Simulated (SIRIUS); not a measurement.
# TiNi (P1) in SIRIUS: single point with PBEsol

Aim: the single point of TiNi with PBEsol.

Program: SIRIUS 7.12.0. These are calculated values, not measurements. Logs are shortened: lines on timing, memory, paths and dates and some standing lists are left out, and cuts for length are marked. The log counts tension as positive stress, the text compression.

### 1 The cell of the first run

The typed cell holds 2 atoms: a = 2.988 Å, b = 2.988 Å, c = 2.988 Å, α = 90.00°, β = 90.00°, γ = 90.00°.

The cell comes from a database or a generator and needn't be the stable form of this composition.

### 2 Single point, PBEsol, collinear spin, ferromagnetic start (atoms moved at random)

Input file sirius.json:

```json
{
  "control": {
    "processing_unit": "cpu",
    "std_evp_solver_name": "lapack",
    "gen_evp_solver_name": "lapack",
    "verbosity": 2,
    "print_forces": true,
    "ortho_rf": true,
    "use_second_variation": true,
    "rmt_max": 3.0,
    "num_bands_to_print": 24,
    "save_wf": true
  },
  "parameters": {
    "electronic_structure_method": "full_potential_lapwlo",
    "xc_functionals": ["XC_GGA_X_PBE_SOL", "XC_GGA_C_PBE_SOL"],
    "core_relativity": "dirac",
    "valence_relativity": "iora",
    "num_fv_states": 30,
    "smearing": "fermi_dirac",
    "smearing_width": 0.0018374661,
    "pw_cutoff": 20,
    "gk_cutoff": 3.86,
    "lmax_apw": 10,
    "lmax_rho": 8,
    "lmax_pot": 8,
    "num_mag_dims": 1,
    "auto_rmt": 0,
    "ngridk": [9, 9, 9],
    "shiftk": [0, 0, 0],
    "num_dft_iter": 80,
    "energy_tol": 1e-07,
    "density_tol": 1e-05,
    "use_symmetry": true
  },
  "settings": {"tol_ne": 1e-10},
  "iterative_solver": {"type": "exact"},
  "mixer": {"type": "anderson", "beta": 0.4, "max_history": 8},
  "unit_cell": {
    "lattice_vectors": [[5.646626628, 0.0, 0.0], [0.0, 5.646626628, 0.0], [0.0, 0.0, 5.646626628]],
    "atom_types": ["Ni", "Ti"],
    "atom_files": {"Ni": "Ni.json", "Ti": "Ti.json"},
    "atoms": {
      "Ni": [[-0.018865, 0.00126, -0.013362, 0.0, 0.0, 1.0]],
      "Ti": [[0.501871, 0.495151, 0.509553, 0.0, 0.0, 1.0]]
    }
  }
}
```

Input file Ni.json:

```json
{
  "name": "nickel",
  "symbol": "Ni",
  "number": 28,
  "mass": 58.6934,
  "rmin": 1e-06,
  "rmt": 2.28,
  "nrmt": 800,
  "rinf": 14.89,
  "core": "1s2s2p",
  "valence": [
    {"basis": [{"enu": 0.12, "dme": 0, "n": 0, "auto": 0}, {"enu": 0.12, "dme": 1, "n": 0, "auto": 0}]},
    {"l": 0, "n": 1, "basis": [{"enu": 0.22, "dme": 0, "n": 0, "auto": 0}]},
    {"l": 1, "n": 2, "basis": [{"enu": 0.22, "dme": 0, "n": 0, "auto": 0}]},
    {"l": 2, "n": 3, "basis": [{"enu": 0.2091, "dme": 0, "n": 0, "auto": 0}]},
    {"l": 3, "n": 4, "basis": [{"enu": 0.22, "dme": 0, "n": 0, "auto": 0}]}
  ],
  "lo": [
    {"l": 0, "basis": [{"enu": 0.22, "dme": 0, "n": 0, "auto": 0}, {"enu": 0.22, "dme": 1, "n": 0, "auto": 0}]},
    {
      "l": 0,
      "basis": [{"enu": -3.6166, "dme": 0, "n": 3, "auto": 1}, {"enu": -3.6166, "dme": 1, "n": 3, "auto": 1}]
    },
    {
      "l": 0,
      "basis": [{"enu": -3.6166, "dme": 1, "n": 3, "auto": 1}, {"enu": 0.22, "dme": 0, "n": 0, "auto": 0}]
    },
    {"l": 0, "basis": [{"enu": 0.22, "dme": 0, "n": 0, "auto": 0}, {"enu": 3.2979, "dme": 0, "n": 0, "auto": 0}]},
    {"l": 1, "basis": [{"enu": 0.22, "dme": 0, "n": 0, "auto": 0}, {"enu": 0.22, "dme": 1, "n": 0, "auto": 0}]},
    {
      "l": 1,
      "basis": [{"enu": -2.1809, "dme": 0, "n": 3, "auto": 1}, {"enu": -2.1809, "dme": 1, "n": 3, "auto": 1}]
    },
    {
      "l": 1,
      "basis": [{"enu": -2.1809, "dme": 1, "n": 3, "auto": 1}, {"enu": 0.22, "dme": 0, "n": 0, "auto": 0}]
    },
    {"l": 1, "basis": [{"enu": 0.22, "dme": 0, "n": 0, "auto": 0}, {"enu": 3.7596, "dme": 0, "n": 0, "auto": 0}]},
    {
      "l": 2,
      "basis": [{"enu": 0.2091, "dme": 0, "n": 0, "auto": 0}, {"enu": 0.2091, "dme": 1, "n": 0, "auto": 0}]
    },
    {
      "l": 2,
      "basis": [{"enu": 0.2091, "dme": 1, "n": 0, "auto": 0}, {"enu": 0.2091, "dme": 2, "n": 0, "auto": 0}]
    },
    {"l": 2, "basis": [{"enu": 0.2091, "dme": 0, "n": 0, "auto": 0}, {"enu": 3.21, "dme": 0, "n": 0, "auto": 0}]},
    {"l": 3, "basis": [{"enu": 0.22, "dme": 0, "n": 0, "auto": 0}, {"enu": 0.22, "dme": 1, "n": 0, "auto": 0}]},
    {"l": 3, "basis": [{"enu": 0.22, "dme": 0, "n": 0, "auto": 0}, {"enu": 3.5672, "dme": 0, "n": 0, "auto": 0}]}
  ],
  "free_atom": [... radial grid and density of the free atom, the start of the SCF ...]
}
```

Input file Ti.json:

```json
{
  "name": "titanium",
  "symbol": "Ti",
  "number": 22,
  "mass": 47.867,
  "rmin": 1e-06,
  "rmt": 2.28,
  "nrmt": 800,
  "rinf": 17.51,
  "core": "1s2s2p",
  "valence": [
    {"basis": [{"enu": 0.12, "dme": 0, "n": 0, "auto": 0}, {"enu": 0.12, "dme": 1, "n": 0, "auto": 0}]},
    {"l": 0, "n": 1, "basis": [{"enu": 0.22, "dme": 0, "n": 0, "auto": 0}]},
    {"l": 1, "n": 2, "basis": [{"enu": 0.22, "dme": 0, "n": 0, "auto": 0}]},
    {"l": 2, "n": 3, "basis": [{"enu": 0.22, "dme": 0, "n": 0, "auto": 0}]},
    {"l": 3, "n": 4, "basis": [{"enu": 0.22, "dme": 0, "n": 0, "auto": 0}]}
  ],
  "lo": [
    {"l": 0, "basis": [{"enu": 0.22, "dme": 0, "n": 0, "auto": 0}, {"enu": 0.22, "dme": 1, "n": 0, "auto": 0}]},
    {
      "l": 0,
      "basis": [{"enu": -1.9003, "dme": 0, "n": 3, "auto": 1}, {"enu": -1.9003, "dme": 1, "n": 3, "auto": 1}]
    },
    {
      "l": 0,
      "basis": [{"enu": -1.9003, "dme": 1, "n": 3, "auto": 1}, {"enu": 0.22, "dme": 0, "n": 0, "auto": 0}]
    },
    {"l": 0, "basis": [{"enu": 0.22, "dme": 0, "n": 0, "auto": 0}, {"enu": 3.2979, "dme": 0, "n": 0, "auto": 0}]},
    {"l": 1, "basis": [{"enu": 0.22, "dme": 0, "n": 0, "auto": 0}, {"enu": 0.22, "dme": 1, "n": 0, "auto": 0}]},
    {
      "l": 1,
      "basis": [{"enu": -1.0403, "dme": 0, "n": 3, "auto": 1}, {"enu": -1.0403, "dme": 1, "n": 3, "auto": 1}]
    },
    {
      "l": 1,
      "basis": [{"enu": -1.0403, "dme": 1, "n": 3, "auto": 1}, {"enu": 0.22, "dme": 0, "n": 0, "auto": 0}]
    },
    {"l": 1, "basis": [{"enu": 0.22, "dme": 0, "n": 0, "auto": 0}, {"enu": 3.7596, "dme": 0, "n": 0, "auto": 0}]},
    {"l": 2, "basis": [{"enu": 0.22, "dme": 0, "n": 0, "auto": 0}, {"enu": 0.22, "dme": 1, "n": 0, "auto": 0}]},
    {"l": 2, "basis": [{"enu": 0.22, "dme": 1, "n": 0, "auto": 0}, {"enu": 0.22, "dme": 2, "n": 0, "auto": 0}]},
    {"l": 2, "basis": [{"enu": 0.22, "dme": 0, "n": 0, "auto": 0}, {"enu": 3.2209, "dme": 0, "n": 0, "auto": 0}]},
    {"l": 3, "basis": [{"enu": 0.22, "dme": 0, "n": 0, "auto": 0}, {"enu": 0.22, "dme": 1, "n": 0, "auto": 0}]},
    {"l": 3, "basis": [{"enu": 0.22, "dme": 0, "n": 0, "auto": 0}, {"enu": 3.5672, "dme": 0, "n": 0, "auto": 0}]}
  ],
  "free_atom": [... radial grid and density of the free atom, the start of the SCF ...]
}
```

Input file sirius_start.json:

```json
{
  "control": {
    "processing_unit": "cpu",
    "std_evp_solver_name": "lapack",
    "gen_evp_solver_name": "lapack",
    "verbosity": 1,
    "print_forces": false,
    "ortho_rf": true,
    "use_second_variation": true,
    "rmt_max": 3.0,
    "num_bands_to_print": 24,
    "save_wf": false
  },
  "parameters": {
    "electronic_structure_method": "full_potential_lapwlo",
    "xc_functionals": ["XC_LDA_X", "XC_LDA_C_PW"],
    "core_relativity": "dirac",
    "valence_relativity": "iora",
    "num_fv_states": 30,
    "smearing": "fermi_dirac",
    "smearing_width": 0.0055123983,
    "pw_cutoff": 20,
    "gk_cutoff": 3.09,
    "lmax_apw": 10,
    "lmax_rho": 8,
    "lmax_pot": 8,
    "num_mag_dims": 1,
    "auto_rmt": 0,
    "ngridk": [4, 4, 4],
    "shiftk": [0, 0, 0],
    "num_dft_iter": 30,
    "energy_tol": 0.01,
    "density_tol": 0.05,
    "use_symmetry": true
  },
  "settings": {"tol_ne": 1e-10},
  "iterative_solver": {"type": "exact"},
  "mixer": {"type": "anderson", "beta": 0.4, "max_history": 8},
  "unit_cell": {
    "lattice_vectors": [[5.646626628, 0.0, 0.0], [0.0, 5.646626628, 0.0], [0.0, 0.0, 5.646626628]],
    "atom_types": ["Ni", "Ti"],
    "atom_files": {"Ni": "Ni.json", "Ti": "Ti.json"},
    "atoms": {
      "Ni": [[-0.018865, 0.00126, -0.013362, 0.0, 0.0, 1.0]],
      "Ti": [[0.501871, 0.495151, 0.509553, 0.0, 0.0, 1.0]]
    }
  }
}
```

Potentials or basis: all-electron FP-LAPW, apw+lo standard.

Launch:

```console
$ OMP_NUM_THREADS=1 sirius.scf --input=sirius_start.json --output=start.json
$ OMP_NUM_THREADS=1 sirius.scf --input=sirius.json --output=output.json --task=1
```

Output:

```text
[info] SIRIUS version : 7.12.0
[info] number of MPI ranks           : 1
[info] MPI grid                      : 1 1
[info] maximum number of OMP threads : 1
[fft] FFT context for density and potential
[fft] =====================================
[fft]   plane wave cutoff                     : 20
[fft]   grid size                             : 40 40 40   total : 64000
[fft]   grid limits                           : -19 20   -19 20   -19 20
[fft]   number of G-vectors within the cutoff : 24303
[fft]   number of G-shells                    : 672
[fft] FFT context for coarse grid
[fft] =====================================
[fft]   plane wave cutoff                     : 7.72
[fft]   grid size                             : 16 16 16   total : 4096
[fft]   grid limits                           : -7 8   -7 8   -7 8
[fft]   number of G-vectors within the cutoff : 1365
[fft]   number of G-shells                    : 56
[unit cell] lattice vectors
[unit cell]   a1 :       5.6466266280      0.0000000000      0.0000000000
[unit cell]   a2 :       0.0000000000      5.6466266280      0.0000000000
[unit cell]   a3 :       0.0000000000      0.0000000000      5.6466266280
[unit cell] reciprocal lattice vectors
[unit cell]   b1 :       1.1127325607      0.0000000000      0.0000000000
[unit cell]   b2 :       0.0000000000      1.1127325607      0.0000000000
[unit cell]   b3 :       0.0000000000      0.0000000000      1.1127325607
[unit cell] unit cell volume :       180.03925844 [a.u.^3]
[unit cell] 1/sqrt(omega)    :         0.07452747
[unit cell] MT volume        :        99.29403192 (55.15%)
[unit cell] IT volume        :        80.74522652 (44.85%)
[unit cell] number of atom types : 2
[unit cell] type id : 0 symbol : Ni mt_radius :   2.280000 num_atoms : 1
[unit cell] type id : 1 symbol : Ti mt_radius :   2.280000 num_atoms : 1
[unit cell] total number of atoms : 2
[unit cell] number of symmetry classes : 2
[unit cell] atom id  type id  class id             position                      vector_field
[unit cell] ------------------------------------------------------------------------------------------
[unit cell]      0        0        0     -0.01886   0.00126  -0.01336      0.00000   0.00000   1.00000
[unit cell]      1        1        1      0.50187   0.49515   0.50955      0.00000   0.00000   1.00000
[unit cell] atom id         position (Cartesian, a.u.)
[unit cell] ---------------------------------------------
[unit cell]      0      -0.106524    0.007115   -0.075450
[unit cell]      1       2.833878    2.795933    2.877256
[... 702 lines left out ...]
[diagonalize]            -3.514032   -2.062848   -2.062538   -2.062296   -1.759473   -0.898153   -0.887834   -0.887752    0.144530    0.177083    0.187375    0.204456    0.214436    0.220210    0.273635    0.314599    0.342704    0.373041    0.407916    0.470057    0.751268    0.769598    0.847174    0.853094
[generate_core_charge_density] atom class : 0
[generate_core_charge_density]   n,l,k : 1 0 1  energy :        -300.92320421
[generate_core_charge_density]   n,l,k : 2 0 1  energy :         -35.50200909
[generate_core_charge_density]   n,l,k : 2 1 1  energy :         -30.91173938
[generate_core_charge_density]   n,l,k : 2 1 2  energy :         -30.26991508
[generate_core_charge_density] atom class : 1
[generate_core_charge_density]   n,l,k : 1 0 1  energy :        -178.14837480
[... 52 lines left out ...]
[find] valence_eval_sum               :     -24.72708059
[find] core_eval_sum                  :   -1344.45432090
[find] kinetic energy                 :    2404.21369920
[find] enuc                           :   -2854.23367263
[find] <rho|V^{XC}>                   :    -135.55444359
[find] <rho|E^{XC}>                   :    -103.51433829
[find] <mag|B^{XC}>                   :      -0.00000000
[find] <rho|V^{H}>                    :   -3637.84065709
[find] smearing (-TS)                 :      -0.00109365
[find] SCF correction                 :      -0.00004098
[find] Total energy                   :   -2372.45468124 (Ha),   -4744.90936249 (Ry)
[find] Free energy (E-TS)             :   -2372.45577489 (Ha),   -4744.91154978 (Ry)
[find] band gap (eV)                  :       0.00000000
[find] Efermi                         :       0.32554697
[find] iteration : 13, RMS (target) : 6.6021e-06 (1.0000e-05) , energy difference (target) : 6.3887e-09 (1.0000e-07)
[find] converged after 14 SCF iterations!
[find] Charges and magnetic moments
[find] --------------------------------------------------------------------------------
[find] atom      charge    core leakage                 moment                |moment|
[find] --------------------------------------------------------------------------------
[find]    0   27.141946    2.553120e-13  [  0.00000,   0.00000,  -0.00002]    0.000017
[find]    1   20.130885    2.353028e-09  [  0.00000,   0.00000,  -0.00002]    0.000021
[find] total core leakage    : 2.35328301e-09
[find] interstitial charge   : 2.727168
[find] interstitial moment   : [  0.00000,   0.00000,  -0.00001], magnitude : 0.000015
[find] total charge          : 49.999999
[find] total moment          : [  0.00000,   0.00000,  -0.00005], magnitude : 0.000052
[find] Energy
[find] --------------------------------------------------------------------------------
[find] valence_eval_sum               :     -24.72708059
[find] core_eval_sum                  :   -1344.45432090
[find] kinetic energy                 :    2404.21369920
[find] enuc                           :   -2854.23367263
[find] <rho|V^{XC}>                   :    -135.55444359
[find] <rho|E^{XC}>                   :    -103.51433829
[find] <mag|B^{XC}>                   :      -0.00000000
[find] <rho|V^{H}>                    :   -3637.84065709
[find] smearing (-TS)                 :      -0.00109365
[find] SCF correction                 :      -0.00004098
[find] Total energy                   :   -2372.45468124 (Ha),   -4744.90936249 (Ry)
[find] Free energy (E-TS)             :   -2372.45577489 (Ha),   -4744.91154978 (Ry)
[find] band gap (eV)                  :       0.00000000
[find] Efermi                         :       0.32554697
[ground_state]
[ground_state] ==== total Forces in Ha/bohr =====
[ground_state] atom:    0, force:       0.0048703     -0.0014470      0.0053709
[ground_state] atom:    1, force:      -0.0048645      0.0014454     -0.0053644
[ground_state] ==== contribution from density =====
[ground_state] atom:    0, force:      -0.0275438      0.0082452     -0.0303246
[ground_state] atom:    1, force:       0.0030860     -0.0009456      0.0033697
[ground_state] ==== contribution from Hartree potential =====
[ground_state] atom:    0, force:       0.0433591     -0.0129521      0.0477600
[ground_state] atom:    1, force:      -0.0159499      0.0047897     -0.0175373
[ground_state] ==== contribution from IBS =====
[ground_state] atom:    0, force:      -0.0109449      0.0032598     -0.0120644
[ground_state] atom:    1, force:       0.0079994     -0.0023988      0.0088032
```

It took 8.3 min on 1 thread of Arm Neoverse V1, shared host; peak memory 1.6 GiB.

What came out:

```
Free energy                                       : -64557.8104 eV
Largest force                                     : 0.380 eV/Å
Band gap on the k mesh                            : none (metal or under the smearing width)
Net moment                                        : 0.00 μB per cell
All electrons inside the program's atomic spheres : Ni 27.14; Ti 20.13 (radii Ni 2.28, Ti 2.28 bohr)
```

Forces in eV/Å, atoms in the order of the input:
```
Ni   0.250 -0.074  0.276
Ti  -0.250  0.074 -0.276
```
